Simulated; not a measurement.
## CaGaSnH (P3m1), a sublattice moved along a line

The calculation used DFT r2SCAN, scalar-relativistic, plane waves, PAW. Settings: plane waves to 500 eV, k-mesh 12×12×8 (Γ-centred), Gaussian smearing 0.05 eV. No spin polarisation. Energies are free energies at this smearing, counted from the undisturbed cell; pressure is positive in compression.

Reference structure (as given, not relaxed at this level; it stands at -1.2 GPa, and it needn't be the usual structure):

```yaml
crystal:
  lattice:
    - [4.38520, 0.00000, 0.00000]
    - [-2.19260, 3.79769, 0.00000]
    - [0.00000, 0.00000, 4.96790]
  atoms:
    - { symbol: Ca, position: [0.33333, 0.66667, 0.00000] }
    - { symbol: Ga, position: [0.00000, 0.00000, 0.61640] }
    - { symbol: Sn, position: [0.66667, 0.33333, 0.44650] }
    - { symbol: H, position: [0.00000, 0.00000, 0.96400] }
```

Every Sn atom is moved by x along the Cartesian unit vector (0.000, -0.752, -0.659); the cell and all other atoms stay fixed.

```tsv
x (Å)	ΔE (meV/cell)
-0.5000	1157.1
-0.2500	218.3
0.0000	0.0
0.1250	61.8
0.3750	424.0
0.5000	714.2
```

(1) Predict the pressure (GPa) at each point.

Results:

(1)
| x (Å) | pressure (GPa) |
| --- | --- |
| -0.5000 | 4.5 |
| -0.2500 | 0.3 |
| 0.0000 | -1.2 |
| 0.1250 | -1.4 |
| 0.3750 | -0.8 |
| 0.5000 | 0.0 |

Time and hardware: 6 of the runs behind this (r2SCAN single point; inputs of 4 atoms) needed 87 s to 3.2 min of wall time each (median 2.1 min), on one thread of Arm Neoverse V1 or virtual AMD Turin (Zen 5). Launch command: `dft run input.yaml --threads 1 --pin off --max-ram 2560MiB --backend cpu --events-out ev --progress --plain --runs-dir out`. The hosts were shared with other jobs. The program was a development build.
